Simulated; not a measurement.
# KLuS$_{2}$: reading a single point

```xyz
4
Lattice="3.9749 0.0000 0.0000 -1.9874 3.4424 0.0000 -1.9874 1.1475 7.3381" Properties=species:S:1:pos:R:3 pbc="T T T"
Lu    0.0000    2.2949    3.6691
K     0.0000    0.0000    0.0000
S    -1.9874    3.4424    5.1445
S     1.9874    1.1475    2.1936
```

Method: PBE, no spin polarisation; PAW, plane waves to 420 eV, 8×8×8 Γ-centred mesh, fermi-dirac occupations (width 0.013 eV), atoms fixed.

Q: Is the cell too large or too small?

A: The pressure is -0.3 GPa (compression positive), so with the atoms held at these fractions the cell is close to zero pressure.

Q: Give the Bader charges.

A: Bader charges in e: K +0.79, Lu +1.93, S -1.36. In the mean Lu gives up most and S takes most.

Q: Is there a gap, and of what kind?

A: The gap is 2.33 eV, indirect (the least direct gap found is 3.15 eV).

Q: What is the character of the valence top and the conduction bottom?

A: Within 0.7 eV of the edges, the states project mainly on S p (93 %) below the gap and on Lu d (72 %) above it.

Q: Is it stable against the elements?

A: -1.86 eV an atom against the elements' usual phases (free molecules for gases, crystals otherwise, with no correction for O₂ or N₂), so it is bound against them; other compounds may still compete. Relaxing would lower it.

Origin: a database entry at a rescaled volume.

Timing: the run behind this (4 atoms in its input) needed 33 s on one thread (processor not recorded). The program was a development build.
